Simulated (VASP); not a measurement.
The system is TaO2.

```
Ta O
1.0
     5.00715    0.00000    0.00000
     0.00000    5.00715    0.00000
     0.00000    0.00000    2.87610
Ta O
2 4
Cartesian
  2.5036 2.5036 0.0000
  0.0000 0.0000 1.4381
  3.9320 3.9320 0.0000
  1.0752 1.0752 0.0000
  1.4284 3.5787 1.4381
  3.5787 1.4284 1.4381
```

The cell comes from a database or a generator and needn't be the stable form of this composition.

| Item | Value |
| --- | --- |
| Program | VASP 6.6.1 |
| Task | single point |
| Functional | PBE |
| Potentials or basis | VASP PAW PBE potentials, release 64 (Ta, O) |
| Cutoff | 900 eV |
| k mesh | 7 × 7 × 11 |
| Occupations | gaussian, width 0.02 eV |
| Spin | no spin polarisation |

On this cell: pressure -1.1 GPa; largest force 0.195 eV/Å; band gap on the k mesh none (metal or under the smearing width).

The same run follows on a disturbed copy (grid = ENCUT=900 k=7x7x11 ISMEAR=0 SIGMA=0.02 PREC=Accurate EDIFF=1e-08 LREAL=False ADDGRID=False LASPH=True; atoms moved at random, drawn with an rms of 0.1 Å):

```xyz
6
Lattice="5.0071 0.0000 0.0000 0.0000 5.0071 0.0000 0.0000 0.0000 2.8761" Properties=species:S:1:pos:R:3 pbc="T T T"
Ta    2.5091    2.5041    0.0876
Ta   -0.0299    0.0863    1.4158
O     3.9552    3.9509    0.0065
O     1.1177    1.0751    0.1046
O     1.3649    3.6496    1.3445
O     3.5528    1.3463    1.4284
```

What does the disturbed cell give?

The energy (extrapolated to zero smearing) moves by +66.3 meV/atom; pressure 1.3 GPa; largest force 2.620 eV/Å; band gap on the k mesh none (metal or under the smearing width).

Forces on the atoms (eV/Å):
```
Ta  -0.585  1.534 -0.801
Ta   0.972 -2.152  1.135
O   -0.242 -0.238 -0.055
O   -0.228  0.400 -1.177
O    0.991 -1.019  0.703
O   -0.909  1.475  0.195
```

Stress tensor (GPa, compression positive):
```
 3.29 -3.41 -2.15
-3.41  1.98 -1.51
-2.15 -1.51 -1.38
```

Cost: of two timed runs behind this (PBE single point; inputs of 6 atoms), the shorter needed 3.5 min of wall time and the longer 18 min, on one MPI rank of Intel Xeon Platinum 8375C (Ice Lake). Launch command: `mpirun -np 1 vasp_std > vasp.out`. The hosts were shared with other jobs, which can slow a run.
